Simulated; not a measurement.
## ⁸⁷Rb NMR of the central transition in RbC2N3

Cell: a COD entry, ions relaxed with PBE at fixed cell.

Space group Pbcm (No. 57); a = 8.5609, b = 6.6171, c = 7.6507 Å.

| site | Wyckoff | site symmetry | x | y | z |
| --- | --- | --- | --- | --- | --- |
| Rb | 4c | 2.. | 0.6821 | 0.2500 | 0.0000 |
| C5 | 4d | ..m | 0.3172 | 0.2693 | 0.2500 |
| C9 | 4d | ..m | 0.0660 | 0.1439 | 0.2500 |
| N13 | 4d | ..m | 0.9286 | 0.1424 | 0.2500 |
| N17 | 4d | ..m | 0.2175 | 0.1217 | 0.2500 |
| N21 | 4d | ..m | 0.4203 | 0.3883 | 0.2500 |

One atom of each set is listed.

Method: Kohn–Sham DFT, PBE, plane waves and PAW, scalar-relativistic, 420 eV cutoff, Γ-centred 4×4×4 k-points, Fermi–Dirac smearing 0.02 eV.

⁸⁷Rb has I = 3/2 and Q = 133.5 mb (Pyykkö 2018); at 35.2 T its Larmor frequency is ν₀ = 492.1 MHz. Only the quadrupole interaction is simulated: positions count from each site's isotropic chemical shift, and J coupling is left out, as are shift anisotropy and dipolar coupling, which fast spinning averages.

**Question.** What does the ⁸⁷Rb spectrum (fast magic-angle spinning) show for each site?

**Answer.** 

| site | first shell | C_Q (MHz) | η | P_Q (MHz) | δ_QIS (ppm) | breadth (kHz) |
| --- | --- | --- | --- | --- | --- | --- |
| Rb | 8 N at 2.94–3.23 Å | 7.79 | 0.37 | 7.97 | -6.56 | 7.46 |

δ_QIS = −(ν_Q²/30ν₀²)[I(I+1) − 3/4](1 + η²/3) × 10⁶ ppm with ν_Q = 3|C_Q|/[2I(2I−1)]; it falls as 1/B₀² in ppm, and the breadth as 1/B₀ in kHz.

Without spin–orbit coupling (the program notes it for Rb) the gradients can shift by some per cent, and by up to a factor of two, as the program warns. The database positions were far from equilibrium, so the relaxed structure may not be the compound's real one.

The run behind this (24 atoms in its input) took 9.8 min of wall time on one thread of Arm Neoverse V2. The command was `dft run input.yaml --threads 1 --pin off --max-ram 3072MiB --backend cpu --events-out ev --progress --plain --runs-dir out`. The host was shared, so the time is rough. The program was a development build.
